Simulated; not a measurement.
GaFe₃ (Pm-3m), DFT, PBE, PAW with the program's default frozen-core files, scalar-relativistic.

Command: `dft run input.yaml --threads 2 --pin off --max-ram 6144MiB --backend cpu --events-out ev --progress --plain --runs-dir out`

```yaml
crystal:
  lattice:
    - [3.701, 0.0, 0.0]
    - [0.0, 3.701, 0.0]
    - [0.0, 0.0, 3.701]
  atoms:
    - { symbol: Ga, position: [0.0, 0.0, 0.0] }
    - { symbol: Fe, position: [0.0, 0.5, 0.5], spin: 2.4, spin_axis: [0.0, 0.0, 1.0] }
    - { symbol: Fe, position: [0.5, 0.0, 0.5], spin: 2.4, spin_axis: [0.0, 0.0, 1.0] }
    - { symbol: Fe, position: [0.5, 0.5, 0.0], spin: 2.4, spin_axis: [0.0, 0.0, 1.0] }
magnetization:
  noncollinear: true
  spin_spiral: { q: [0.5, 0.5, 0.0] }
kpoints:
  mp_grid: { grid: [8, 8, 8] }
scf:
  occupations: { method: fermi_dirac, width: 0.03 }
  max_iter: 60
  lower_state_search: "off"
hamiltonian:
  xc: pbe
  pseudopotentials: { kind: paw }
output:
  eigenvalues: false
```

Output:

```
Error: inconsistent input (magnetization.spin_spiral, crystal.atoms[].spin_axis): no atom starts with a moment across z, which is what a spiral turns (a moment without a spin_axis starts along z); type a spin_axis across z, or at a slant to it for a cone
```

**Question.** What is wrong with this input?

**Answer.** Moments along the rotation axis don't turn, so there is no spiral.

The run behind this (4 atoms in its input) lasted 0.07 s of wall time on 2 threads of AMD EPYC 7R43 (Zen 3), with a peak memory of 0.068 GiB. The host was shared with other jobs. The program was a development build.
